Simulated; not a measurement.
LaNbO$_{4}$, a database entry at a rescaled volume

```xyz
12
Lattice="-0.3720 0.0000 5.2409 5.6191 0.0000 0.0000 2.6235 5.8180 2.6205" Properties=species:S:1:pos:R:3 pbc="T T T"
O     6.2397    2.4308    2.5298
O     4.4405    2.4308    5.3316
O     1.6310    3.3872    5.3316
O     3.4301    3.3872    2.5298
Nb    5.5261    1.2183    1.3102
Nb    2.3445    4.5997    6.5512
La    2.5305    1.5173    3.9307
La    5.3401    4.3007    3.9307
O     1.2542    0.4398    0.2605
O     4.1789    0.4398    2.3600
O     6.6164    5.3781    7.6009
O     3.6918    5.3781    5.5014
```

Single point with PBE, no spin polarisation. Cutoff 420 eV, PAW datasets, 5×5×5 Γ-centred k mesh, fermi-dirac filling (width 0.1 eV).

Question: Is the cell too large or too small?

Answer: The pressure is 1.1 GPa (compression positive), so with the atoms held at these fractions the cell would first expand; the forces are large, so a full relaxation may end otherwise. The principal stresses -0.7, -0.6, 4.7 GPa differ, so its shape would change too.

Question: What do density and ELF say about some of the short contacts?

Answer: O–Nb at 1.86 Å: least valence density 1.20 e/Å³ and ELF 0.33 there. La–O at 2.50 Å: least valence density 0.33 e/Å³ and ELF 0.17 there. Both are smooth PAW fields, read partly inside the augmentation spheres.

Question: Which orbitals make up the band edges?

Answer: Within 0.7 eV of the edges, the states project mainly on O p (93 %) below the gap and on Nb d (52 %), La f (21 %) and O p (14 %) above it.

Question: Is it stable against the elements?

Answer: -3.12 eV an atom against the elements' usual phases (free molecules for gases, crystals otherwise, with no correction for O₂ or N₂), so it is bound against them; other compounds may still compete. Relaxing would lower it.

Question: Where is the largest force?

Answer: The largest is on O9 (and as large on other atoms): 1.59 eV/Å, components (1.28, -0.85, -0.41). It makes 161° with the line to a nearest neighbour, Nb5 at 1.88 Å, pointing away from it.

Question: Is there a gap, and of what kind?

Answer: The gap is 3.75 eV, indirect (the least direct gap found is 3.92 eV).

Question: Which element gives electrons and which takes them?

Answer: Bader charges in e: La +2.18, Nb +2.67, O -1.24 to -1.18. In the mean Nb gives up most and O takes most.

Origin: a database entry at a rescaled volume. Caveats: atoms or cell far from equilibrium; f levels without a U or exact exchange are poorly placed.

The run behind this (12 atoms in its input) took 1.8 min (wall time) on one thread (processor not recorded). The program was a development build.
